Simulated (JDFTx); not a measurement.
The system is SnS2 (Berndtite-2T).

```
Sn S
1.0
     3.63900    0.00000    0.00000
    -1.81950    3.15147    0.00000
     0.00000    0.00000    5.86800
Sn S
1 2
Cartesian
  0.0000 0.0000 0.0000
  1.8195 1.0505 4.4010
  0.0000 2.1010 1.4670
```

Base run:

- Program: JDFTx 1.7.0 (patched build)
- Functional: PBEsol
- Potentials or basis: PseudoDojo-SR-PBEsol-0.4.1-standard with smoothed tails
- Cutoff: 980 eV
- Density cutoff: 7837 eV
- k mesh: 8 × 8 × 5
- Occupations: fermi-dirac, width 0.05 eV
- Spin: no spin polarisation

Its results: band gap on the k mesh 1.35 eV, indirect (least direct gap 1.85 eV); pressure 1.5 GPa; largest force 0.140 eV/Å.

Question: The run is repeated on the same cell with these changes: functional from PBEsol to LDA; potentials or basis from PseudoDojo-SR-PBEsol-0.4.1-standard with smoothed tails to PseudoDojo-SR-LDA-0.4.1-standard with smoothed tails. What comes out?

Answer: Band gap on the k mesh 1.26 eV, indirect (least direct gap 1.71 eV); pressure -0.6 GPa; largest force 0.021 eV/Å.

Caveats: spin-orbit coupling is left out, which moves the levels of the heavy elements; an odd mesh through Γ misses points on the zone boundary, where band edges often lie; this functional lacks dispersion, which binds the layers, so the pressure and a relaxed spacing across them are unreliable (some runs); the empty levels aren't tightly converged (some runs).

Wall time of the runs with 3 atoms in the input: LDA single point, 3 min; PBEsol single point, 3.1 min. They ran on one thread of Arm Neoverse V2. Launch command: `jdftx -c 1 -i SnS2.in -o SnS2.out`. This isn't a like-for-like benchmark. The hosts were shared with other jobs, which can slow a run.
